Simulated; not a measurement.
# SiS2: LAPW beside PAW, part 2 of 2

The same cell of SiS2 is computed with all-electron LAPW, frozen-core PAW and all-electron PAW on datasets made for the crystal, to set the results side by side.

DFT PBE; a database cell (COD). «Crystal datasets» are all-electron PAW datasets made for this crystal.

## Step 4: All-electron PAW on datasets made for the crystal

Contents of input.yaml:

```yaml
crystal:
  lattice:
    - [-2.71, 2.71, 4.359]
    - [2.71, -2.71, 4.359]
    - [2.71, 2.71, -4.359]
  atoms:
    - { symbol: Si, position: [0.0, 0.0, 0.0] }
    - { symbol: Si, position: [0.75, 0.25, 0.5] }
    - { symbol: S, position: [0.375, 0.3522, 0.4772] }
    - { symbol: S, position: [0.6478, 0.125, 0.0228] }
    - { symbol: S, position: [0.875, 0.8978, 0.5228] }
    - { symbol: S, position: [0.1022, 0.625, 0.9772] }
kpoints:
  mp_grid: { grid: [5, 5, 6] }
  band_path:
    path:
      - [0.0, 0.0, 0.0]
      - [0.0, 0.0, 0.5]
      - [0.25, 0.25, 0.25]
      - [0.0, 0.5, 0.0]
      - [0.0, 0.0, 0.0]
      - [0.5, 0.5, -0.5]
      - [0.3466284142, 0.6533715858, -0.3466284142]
      - [-0.3466284142, 0.3466284142, 0.3466284142]
      - [0.0, 0.0, 0.0]
    npoints: 8
scf:
  occupations: { method: fermi_dirac, width: 0.03 }
hamiltonian:
  xc: pbe
  pseudopotentials: { kind: all_electron, datasets: crystal }
output:
  forces: true
  stress: true
  eigenvalues: true
  efg: { contact_densities: true }
```

The program printed:

```text
Warning: crystal.symmetry: narrowed to the stabiliser of the k-point mesh — unitary ops 8 → 2; excluded 6 operations that carry a point of the 5×5×6 mesh (shift [0, 0, 0]) off the mesh (the run samples exactly the mesh kpoints.mp_grid names, as under crystal.symmetry.detect: false, and its converged state has the mesh's symmetry, not the crystal's; ε∞, the Born charges and the force constants of a linear response (`dielectric:` by the response, `phonons.method: dfpt`) are averaged over those of the crystal's operations that the state keeps within a tolerance, where `mesh_tensors`, `unaveraged_element` or `gamma_mean_max_change_ev_ang2` stands beside them; a row that `dielectric.field_direction` solves alone is averaged likewise, with nothing beside; a Γ-centred mesh of equal divisions is mapped onto itself by every operation and keeps the whole group, as does a half-shifted one under kpoints.further_shifts: images)
hamiltonian.pseudopotentials.datasets: crystal makes datasets for this crystal and solves the spheres of its atoms anew in each pass: cutoff 260.0 eV, the density's 1300.0 eV; for an error of 0.50 meV an atom under PBE, 3.0 meV for the cell; an energy difference from a run of another recipe may be off by several times the error for the cell, under r2SCAN by more, where some 0.1 meV an atom stays at smaller errors; Si in spheres of 0.974 Å, 4 of its electrons in bands, 8 on its site; S in spheres of 1.154 Å, 6 of its electrons in bands; only band paths and densities of states list, in semicore columns, the levels of the semicore shells that are solved separately: 2s of Si, 2p of Si
Engine: dft
Pseudopotentials: kind: all_electron
Pseudopotential: Si, paw, valence charge 12, recommended cutoff 260 eV (normal), Koelling and Harmon's equation, gaussian nucleus
Pseudopotential: S, paw, valence charge 6, recommended cutoff 260 eV (normal), Koelling and Harmon's equation, gaussian nucleus
Functional definition: PBE
  parameter kappa = 0.804
  parameter beta = 0.06672455060314922
  exchange = pbe_x(kappa = kappa, mu = beta*pi^2/3)
  correlation = pbe_c(beta = beta)
Crystal: 6 atoms, lattice volume = 128.052 Å³
Basis set: ecut = 260 eV, 1235 PW (Γ), exchange–correlation on 72×72×72 points (8 copies of the dense FFT grid, shifted against one another)
Bands: 22, of which v1, the nominal top of the filled ones, is band 16 counted from 1 (15 counted from 0)
Symmetry: 2 space group operations
k-points: 48 of 150 (time reversal used)
Non-local potential: Si, projectors of the file, l = 0: 1, l = 1: 1
Non-local potential: S, projectors of the file, l = 0: 1, l = 1: 1, l = 2: 2
PAW form: soft (Blöchl's): semilocal exchange-correlation on the pseudo side does not see the compensation charge
PAW one-centre angular grid: Si, 110 points (default); XC on its mesh's 1887 points in the sphere
PAW one-centre angular grid: S, 110 points (default); XC on its mesh's 1931 points in the sphere
Initial density: superposition of atomic densities (neutral atoms: chi_scale 0, normalization atom)
Initial wavefunctions: pseudopotential atomic-orbital guess
Functional: x = pbe(κ = 0.804, μ = 0.2195149727645171), c = pbe(β = 0.06672455060314922)
iter 1 solved again at ethr=8.38e-3 eV; its pass at ethr=1.00e-1 eV (dr2=2.68e0 eV) is discarded
SCF iter   1: F=—  HF=-59239.502005 eV  |F-HF|=—  |Δ(HF+E_count)|=         —  Δρ=4.50e-2  dr2=2.69e0  ethr=8.38e-3  ⟨swp⟩=3.1  Hψ=6258  notcnv=0
preconditioner: auto → none  [insulator: Δε(μ)=3.478 eV  Ē_g=10.351 eV  σ=0.030 eV  W_gap=1.00  n_scr=14 (ndim 8)  ℏωp=18.6 eV  f_vac=0.000  D(μ)=0.00/eV (n_scr^D=0)  ε∞_Penn≈4.2]
iter 2 solved again at ethr=7.93e-4 eV; its pass at ethr=8.38e-3 eV (dr2=2.54e-1 eV) is discarded
SCF iter   2: F=—  HF=-59238.916634 eV  |F-HF|=—  |Δ(HF+E_count)|=   5.85e-1  Δρ=1.83e-2  dr2=2.69e-1  ethr=7.93e-4  ⟨swp⟩=3.6  Hψ=4755  notcnv=0  defer=22
SCF iter   3: F=—  HF=-59238.941379 eV  |F-HF|=—  |Δ(HF+E_count)|=   2.47e-2  Δρ=6.86e-3  dr2=9.26e-2  ethr=7.93e-4  ⟨swp⟩=3.2  Hψ=2957  notcnv=0  defer=7
SCF iter   4: F=—  HF=-59238.925377 eV  |F-HF|=—  |Δ(HF+E_count)|=   1.60e-2  Δρ=1.68e-3  dr2=6.22e-3  ethr=2.89e-4  ⟨swp⟩=3.4  Hψ=3453  notcnv=0  defer=8
SCF iter   5: F=—  HF=-59238.926303 eV  |F-HF|=—  |Δ(HF+E_count)|=   9.26e-4  Δρ=3.04e-4  dr2=6.57e-5  ethr=1.94e-5  ⟨swp⟩=3.1  Hψ=3105  notcnv=0  defer=6
SCF iter   6: F=—  HF=-59238.926437 eV  |F-HF|=—  |Δ(HF+E_count)|=   1.35e-4  Δρ=1.50e-4  dr2=1.62e-5  ethr=2.05e-7  ⟨swp⟩=3.0  Hψ=2181  notcnv=0  defer=1
SCF iter   7: F=—  HF=-59238.926492 eV  |F-HF|=—  |Δ(HF+E_count)|=   5.46e-5  Δρ=2.42e-5  dr2=3.49e-7  ethr=5.05e-8  ⟨swp⟩=3.0  Hψ=2593  notcnv=0  defer=1
SCF iter   8: F=-59238.926492 eV  HF=-59238.926492 eV  |F-HF|=1.17e-8  |Δ(HF+E_count)|=   8.52e-8  Δρ=2.76e-6  dr2=1.25e-8  ethr=1.09e-9  ⟨swp⟩=2.8  Hψ=1900  notcnv=0  defer=1
SCF 1 converged in 8 iterations: F = -59238.926457 eV  dr2 = 1.25e-8
  Residual-converged pass: ⟨swp⟩=4.0  Hψ=3108  notcnv=0  max |occ|·‖R‖ = 6.5e-6 eV (tolerance 6.7e-6 eV)  dr2=1.04e-8  dr2_onsite=1.59e-8  max |Δocc| = 0.0e0
NSCF: frozen V_eff on 65 k-points
SCF converged after 8 iterations
Free energy (F): -59238.926457 eV
Harris-Foulkes:  -59238.926457 eV  (|F-HF|=1.17e-8)
Internal energy: -59238.926457 eV  (E = F + TS)
E sigma→0 (E₀):  -59238.926457 eV
Past the cutoff: the bands carry plane waves up to 1.75 times it, of which those up to 1.5 times it add -0.000177 eV an atom, each by itself; the spheres take 0.000142 eV an atom off the energy for waves past 1.75 times it
By the cutoff:   a pressure is off by up to 0.006 GPa (1.2 times the spheres' own share and the shells' term, over an atom's volume, and 0.004 GPa: a bound that held against runs at twice the plane waves)
Past the cutoffs: a stress includes 0.0009 GPa for waves and charges beyond them, in addition to the slope of what the spheres take
In the spheres:  the bands' charges fall short by 5.2e-7 e at most (sound up to 1e-3), those of shells solved beside the bands by 6.6e-8 e (sound up to 5e-4)
Fermi energy:    6.487723 eV
--- Per-component energies (eV) ---
  The terms above E_closure are by the made datasets' own strengths, without shells solved beside the bands.
--- Forces (eV/Å), atoms counted from 1 ---
  atom   1  Si    -0.00000219     0.00000669    -0.00001070
  atom   2  Si     0.00000669    -0.00000219    -0.00001070
  atom   3  S      0.23225252     0.00002383     0.00000303
  atom   4  S     -0.00002437    -0.23225239     0.00000708
  atom   5  S     -0.23225239    -0.00002437     0.00000708
  atom   6  S      0.00002383     0.23225252     0.00000303
  max |Σ_I F_I| component: 4.10e-6 eV/Å
--- Stress (GPa, compression-positive) ---
        3.624841       0.000192       0.000033
        0.000192       3.624841       0.000033
        0.000033       0.000033       3.070527
  P = ⅓ Tr σ = 3.4401 GPa (34.401 kbar)
  It holds what live shells' own plane waves past their cutoff add
--- PAW observables at the nuclei: V_zz in 10²¹ V/m², potentials from the cell's mean, atoms counted from 1 ---
  atom   1  Si V_zz =    +0.650774   η = 0.0001   by run symmetry: allowed
            electrostatic potential = -1355.141708 V   contact ρ = 12817.441539 e/Å³
  atom   2  Si V_zz =    +0.650774   η = 0.0001   by run symmetry: allowed
            electrostatic potential = -1355.141708 V   contact ρ = 12817.441539 e/Å³
  atom   3  S  V_zz =   -13.545002   η = 0.8259   by run symmetry: allowed
            electrostatic potential = -1630.971589 V   contact ρ = 19787.029082 e/Å³
  atom   4  S  V_zz =   -13.545064   η = 0.8259   by run symmetry: allowed
            electrostatic potential = -1630.971522 V   contact ρ = 19787.029022 e/Å³
  atom   5  S  V_zz =   -13.545064   η = 0.8259   by run symmetry: allowed
            electrostatic potential = -1630.971522 V   contact ρ = 19787.029021 e/Å³
  atom   6  S  V_zz =   -13.545002   η = 0.8259   by run symmetry: allowed
            electrostatic potential = -1630.971589 V   contact ρ = 19787.029082 e/Å³
--- Band table (eV; the first three rows and the last of 48) ---
  k-point 0: bands = ["-9.3654", "-6.9129", "-6.9129", "-6.4221", "-3.4091", "0.0866", "0.0866", "0.6846", "0.8778", "1.6102", "3.0469", "3.4860", "3.4860", "4.5387", "4.5387", "4.8706", "7.9667", "9.1613", "9.2749", "10.6229"]
  k-point 1: bands = ["-9.2177", "-7.1352", "-6.9636", "-6.5105", "-3.1774", "-0.5339", "0.2233", "1.0509", "1.4293", "1.5102", "3.3040", "3.4967", "3.5179", "4.1072", "4.4556", "4.5867", "8.3322", "9.5624", "9.6029", "10.4444"]
  k-point 2: bands = ["-8.8061", "-7.6303", "-7.0331", "-6.7554", "-2.6304", "-1.2716", "0.6431", "1.2784", "1.3535", "2.2639", "2.7642", "3.5290", "3.9392", "4.0740", "4.4962", "4.5460", "8.7638", "9.2022", "9.7619", "10.1203"]
  k-point 47: bands = ["-8.2453", "-8.2453", "-7.0251", "-7.0251", "-1.6097", "-1.6097", "0.8851", "0.8851", "2.3956", "2.3956", "2.9310", "2.9310", "3.4656", "3.4656", "4.7334", "4.7334", "8.3059", "8.3059", "8.8236", "8.8236"]
```

It took 25 s on 2 threads, shared host.

In short: pressure 3.44 GPa; gap 2.97 eV, indirect from S to Γ; largest force 0.232 eV/Å; Vzz Si1 0.7, S3 -13.5 (10²¹ V/m²).

| atom | contact density (e/Å³) |
| --- | --- |
| Si1 | 12817.44 |
| S3 | 19787.03 |

## Step 5: Side by side

Highest filled and lowest empty level at the labelled points (eV from each run's valence-band top):

| point | LAPW top | LAPW bottom | PAW top | PAW bottom | crystal datasets top | crystal datasets bottom |
| --- | --- | --- | --- | --- | --- | --- |
| Γ | -0.12 | 2.97 | -0.13 | 2.97 | -0.12 | 2.97 |
| X | -0.19 | 3.79 | -0.19 | 3.78 | -0.19 | 3.79 |
| P | -0.50 | 3.93 | -0.51 | 3.93 | -0.50 | 3.93 |
| N | -0.31 | 3.79 | -0.30 | 3.79 | -0.31 | 3.79 |
| Γ | -0.12 | 2.97 | -0.13 | 2.97 | -0.12 | 2.97 |
| M | -0.25 | 3.40 | -0.25 | 3.40 | -0.25 | 3.40 |
| S | 0.00 | 3.31 | 0.00 | 3.30 | 0.00 | 3.31 |
| S0 | 0.00 | 3.31 | 0.00 | 3.30 | 0.00 | 3.31 |
| Γ | -0.12 | 2.97 | -0.13 | 2.97 | -0.12 | 2.97 |

| method | pressure (GPa) | gap (eV) | largest force (eV/Å) | Vzz Si1 (10²¹ V/m²) | Vzz S3 (10²¹ V/m²) | SCF cycles, all passes |
| --- | --- | --- | --- | --- | --- | --- |
| LAPW | 3.44 | 2.97 | 0.232 | – | – | 8 |
| PAW | 3.41 | 2.97 | 0.229 | 0.68 | -13.58 | 6 |
| crystal datasets | 3.44 | 2.97 | 0.232 | 0.65 | -13.55 | 8 |

## Step 6: Summary of results

This closing draws on all 2 parts.

| quantity | value |
| --- | --- |
| pressure | LAPW 3.44, PAW 3.41, crystal datasets 3.44 GPa |
| gap (LAPW) | 2.97 eV, indirect from S to Γ |
| largest force | LAPW 0.232, PAW 0.229, crystal datasets 0.232 eV/Å |
| Bader charges (PAW) | Si1 +2.55, S3 -1.28 e |

What this shows: The pressure of 3.4 GPa pushes the cell to expand, with the atoms held in place. The gap is 2.97 eV, indirect from S to Γ. It is the Kohn-Sham gap of a semilocal functional, which mostly lies below the gap found in experiment. The top eV of the valence band is mostly S 3p (96 % of the projected weight). The projection holds only the free atom's occupied shells (Si 3s, Si 3p, S 3s, S 3p in this range). The field gradient at S3, the largest by crystal datasets, is -13.58 by PAW and -13.55 by crystal datasets (10²¹ V/m²), within 5 %. In pressure, PAW differs from LAPW by -0.03 GPa and less than 0.01 eV in the gap. The forces differ by at most 3 meV/Å in a component, on a largest force of 0.232 eV/Å. LAPW took about 1.5 times as long as PAW (46 s against 30 s, on a shared host and with the outputs that each input asks for). The k mesh doesn't keep the crystal's whole symmetry, which leaves small spurious terms.
